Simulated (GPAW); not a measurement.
OsO2, 6 atoms in the cell. It takes space group P4_2/mnm (No. 136, tetragonal). Conventional cell: a = 4.500 Å, b = 4.500 Å, c = 3.184 Å, α = 90.00°, β = 90.00°, γ = 90.00°. Os (site symmetry mmm) has 6 O at 1.96 to 2.01 Å as nearest neighbours. O (site symmetry m2m) is surrounded by 3 Os at 1.96 to 2.01 Å. 

* Program: GPAW 26.7.0
* Task: band structure
* Functional: r2SCAN
* Potentials or basis: GPAW PAW data sets (gpaw-data 1.2.1)
* Cutoff: 800 eV
* Basis: pw
* k mesh: 4 × 4 × 5
* Occupations: fermi-dirac, width 0.05 eV
* Spin: no spin polarisation
* Hubbard terms: Os d U = 8 eV
* Maxiter: 150
* Band path: GXMGZRAZ,XR,MA
* Band points: 100

Potentials or basis: GPAW PAW data sets (gpaw-data 1.2.1), pw.

Launch:

```bash
$ OMP_NUM_THREADS=1 python run.py
```

Hardware: 1 thread of Arm Neoverse N1 (shared host).

Problem. How long does it take, and how much memory?

Solution. Run time: 25 min on 1 thread of Arm Neoverse N1, on a shared host, peak memory 0.84 GiB. Counts: scf iterations 22, plane waves 3335, bands 46, k points 21.
